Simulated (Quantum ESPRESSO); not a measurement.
# TiPd under changes of volume

One of the cells (16.079 Å³/atom); the others are scaled copies at fixed shape and fractional positions:

```
Pd Ti
1.0
     3.18000    0.00000    0.00000
     0.00000    3.18000    0.00000
     0.00000    0.00000    3.18000
Pd Ti
1 1
Direct
  0.00000 0.00000 0.00000
  0.50000 0.50000 0.50000
```

```yaml
Program: Quantum ESPRESSO 7.5
Functional: PBE
Potentials_or_basis: SSSP 1.3 efficiency PBE
Cutoff: 816 eV
Density_cutoff: 5987 eV
k_mesh: 8 × 8 × 8
Occupations: fermi-dirac, width 0.05 eV
Spin: no spin polarisation
```

| volume (Å³/atom) | energy over the lowest point (meV/atom) | pressure (GPa) |
| --- | --- | --- |
| 15.114 | 27.06 | 10.1 |
| 15.436 | 10.76 | 6.1 |
| 15.757 | 2.00 | 2.6 |
| 16.079 | 0.00 | -0.6 |
| 16.400 | 4.04 | -3.4 |
| 16.722 | 13.47 | -6.0 |
| 17.043 | ? | ? |

Problem. What does the run at 17.043 Å³/atom give?

Solution. Energy over the lowest point 27.72 meV/atom; pressure -8.2 GPa.

Worked out: A Birch-Murnaghan fit of order 3 (a polynomial in V^(-2/3)) to the other rows has its minimum at 16.02 Å³/atom with B0 = V·E''(V) = 153 GPa and B' = 4.5. It gives 27.72 meV/atom at 17.043 Å³/atom, against the run's 27.72, and -dE/dV = -8.2 GPa, against -8.2.

Energies are extrapolated to zero smearing.

Timing: 7 timed runs behind this (PBE single point; inputs of 2 atoms) took 29 to 35 s of wall time each (median 30 s), on one thread of Arm Neoverse V1. Launch command: `OMP_NUM_THREADS=1 pw.x -in pw.in > pw.out`. The hosts were shared, so the times are rough.
